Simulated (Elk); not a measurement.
KCl:

```xyz
2
Lattice="3.8392 0.0000 0.0000 0.0000 3.8392 0.0000 0.0000 0.0000 3.8392" Properties=species:S:1:pos:R:3 pbc="T T T"
K     0.0000    0.0000    0.0000
Cl    1.9196    1.9196    1.9196
```

Measurements of this composition are mostly on another form, of space group No. 225.

Base run:

* Program: Elk 11.2.3 (patched build)
* Functional: TB-mBJ
* Potentials or basis: APW+lo
* rgkmax: 8
* k mesh: 7 × 7 × 7
* Occupations: fermi-dirac, width 0.05 eV
* Spin: no spin polarisation

Its results: band gap on the k mesh 7.71 eV, indirect (least direct gap 7.85 eV).

The run is repeated on the same cell with these changes: functional from TB-mBJ to LDA. What comes out?

Band gap on the k mesh 4.39 eV, indirect (least direct gap 4.58 eV).

Caveats: this is a model potential without an energy functional, so only levels have meaning (some runs).

Wall times with 2 atoms in the input: LDA band structure, 6 s; TB-mBJ band structure, 18 s. They ran on 4 threads of AMD EPYC 7R43 (Zen 3). The times give a sense of scale, and aren't a controlled comparison. The hosts were shared with other jobs.
